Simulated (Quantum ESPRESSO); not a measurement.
## Th under changes of volume

One of the cells (35.408 Å³/atom); the others are scaled copies at fixed shape and fractional positions:

```
Th
1.0
    -2.06861    2.06861    2.06861
     2.06861   -2.06861    2.06861
     2.06861    2.06861   -2.06861
Th
1
Direct
  0.00000 0.00000 0.00000
```

This isn't the form of Th at room conditions, which is fcc.

- Program: Quantum ESPRESSO 7.5
- Functional: PBE
- Potentials or basis: unnamed-code NC SR PBE actinides with PseudoDojo
- Cutoff: 952 eV
- Density cutoff: 3810 eV
- k mesh: 9 × 9 × 9
- Occupations: fermi-dirac, width 0.05 eV
- Spin: no spin polarisation

```csv
volume (Å³/atom),energy over the lowest point (meV/atom),pressure (GPa)
33.325,0.00,-1.6
34.019,?,?
34.713,22.97,-3.4
35.408,39.84,-4.2
36.102,59.98,-5.0
36.796,83.17,-5.7
```

Task: What does the run at 34.019 Å³/atom give?

Result: Energy over the lowest point 9.58 meV/atom; pressure -2.5 GPa.

Worked out: A Birch-Murnaghan fit of order 3 (a polynomial in V^(-2/3)) to the other rows has no minimum within the range. It gives 9.62 meV/atom at 34.019 Å³/atom, against the run's 9.58, and -dE/dV = -2.7 GPa, against -2.5.

Energies are extrapolated to zero smearing.

Timing: 6 timed runs behind this (PBE single point) took 57 to 67 s of wall time each (median 61 s), on 2 threads of Arm Neoverse V1. Launch command: `OMP_NUM_THREADS=2 pw.x -in pw.in > pw.out`. The hosts were shared with other jobs.
